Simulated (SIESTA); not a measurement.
# TiPd under changes of volume

One of the cells (16.400 Å³/atom); the others are scaled copies at fixed shape and fractional positions:

```
Pd Ti
1.0
     3.20106    0.00000    0.00000
     0.00000    3.20106    0.00000
     0.00000    0.00000    3.20106
Pd Ti
1 1
Cartesian
  0.0000 0.0000 0.0000
  1.6005 1.6005 1.6005
```

* Program: SIESTA 5.4.2
* Functional: PBE
* Potentials or basis: PseudoDojo 0.4 standard (PBE files)
* Basis: DZP (energy shift 0.002 Ry)
* Grid cutoff: 800 Ry
* Energy shift: 0.002 Ry
* k mesh: 8 × 8 × 8
* Occupations: fermi-dirac, width 0.05 eV
* Spin: no spin polarisation

```csv
volume (Å³/atom),energy over the lowest point (meV/atom),pressure (GPa)
15.114,23.74,9.8
15.436,8.14,5.9
15.757,0.00,2.3
16.400,?,?
16.722,13.30,-6.1
17.043,27.89,-8.3
```

Problem. What does the run at 16.400 Å³/atom give?

Solution. Energy over the lowest point 3.41 meV/atom; pressure -3.6 GPa.

Worked out: A Birch-Murnaghan fit of order 3 (a polynomial in V^(-2/3)) to the other rows has its minimum at 15.99 Å³/atom with B0 = V·E''(V) = 153 GPa and B' = 4.9. It gives 3.33 meV/atom at 16.400 Å³/atom, against the run's 3.41, and -dE/dV = -3.7 GPa, against -3.6.

Energies are extrapolated to zero smearing.

Caveats: semicore shells carry a single zeta, which can move pressures by several GPa and volumes by a few percent; the basis of atomic orbitals isn't converged, which shifts pressures, moduli and gaps.

Timing: 6 timed runs behind this (PBE single point; inputs of 2 atoms) needed 97 s to 1.9 min of wall time each (median 1.8 min), on one thread of Arm Neoverse V1. Launch command of the longest: `siesta TiPd.fdf > TiPd.out 2>&1`. The hosts were shared, so the times are rough.
